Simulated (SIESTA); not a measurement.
## BaF2 under changes of volume

One of the cells (17.812 Å³/atom); the others are scaled copies at fixed shape and fractional positions:

```xyz
6
Lattice="4.4554 0.0000 0.0000 -2.2277 3.8585 0.0000 0.0000 0.0000 6.2167" Properties=species:S:1:pos:R:3 pbc="T T T"
Ba    2.2277    1.2862    4.6625
Ba    0.0000    2.5723    1.5542
F     0.0000    2.5723    4.6625
F     2.2277    1.2862    1.5542
F     0.0000    0.0000    0.0000
F     0.0000    0.0000    3.1083
```

The cell comes from a database or a generator and needn't be the stable form of this composition.

- Program: SIESTA 5.4.2
- Functional: PBEsol
- Potentials or basis: PseudoDojo 0.4 standard (PBEsol files)
- Basis: DZP (energy shift 0.003 Ry; two zetas on semicore shells; d shell added on Ba)
- Grid cutoff: 800 Ry
- Energy shift: 0.003 Ry
- k mesh: 5 × 5 × 4
- Occupations: fermi-dirac, width 0.05 eV
- Spin: no spin polarisation

```tsv
volume (Å³/atom)	energy over the lowest point (meV/atom)	pressure (GPa)	gap on the mesh (eV)
16.743	0.00	-0.6	5.97
17.099	2.88	-2.0	5.84
17.456	?	?	?
17.812	17.43	-4.4	5.61
18.168	28.30	-5.4	5.50
18.524	41.20	-6.2	5.39
18.881	55.89	-7.0	5.28
```

Question: What does the run at 17.456 Å³/atom give?

Answer: Energy over the lowest point 8.83 meV/atom; pressure -3.3 GPa; gap on the mesh 5.72 eV.

Worked out: A Birch-Murnaghan fit of order 3 (a polynomial in V^(-2/3)) to the other rows has its minimum at 16.62 Å³/atom, just outside them, with B0 = V·E''(V) = 76 GPa and B' = 5.3 at fixed shape and positions, which overstates the stiffness. It gives 8.84 meV/atom at 17.456 Å³/atom, against the run's 8.83, and -dE/dV = -3.3 GPa, against -3.3. A straight line through the other rows of the gap, of slope -5.7 eV per unit of ln V (its deformation potential), gives 5.73 eV, against the run's 5.72.

Energies are extrapolated to zero smearing.

Caveats: this set's barium file shifts pressures by up to 1 GPa against other sets; spin-orbit coupling is left out, which moves the levels of the heavy elements; an odd mesh through Γ misses points on the zone boundary, where band edges often lie; the basis of atomic orbitals isn't converged, which shifts pressures, moduli and gaps.

Time and hardware: 7 timed runs behind this (PBEsol single point; inputs of 6 atoms) took 64 to 78 s of wall time each (median 71 s), on one thread of Arm Neoverse V2. Launch command of the longest: `siesta < BaF2.fdf > BaF2.out 2>&1`. The hosts were shared with other jobs.
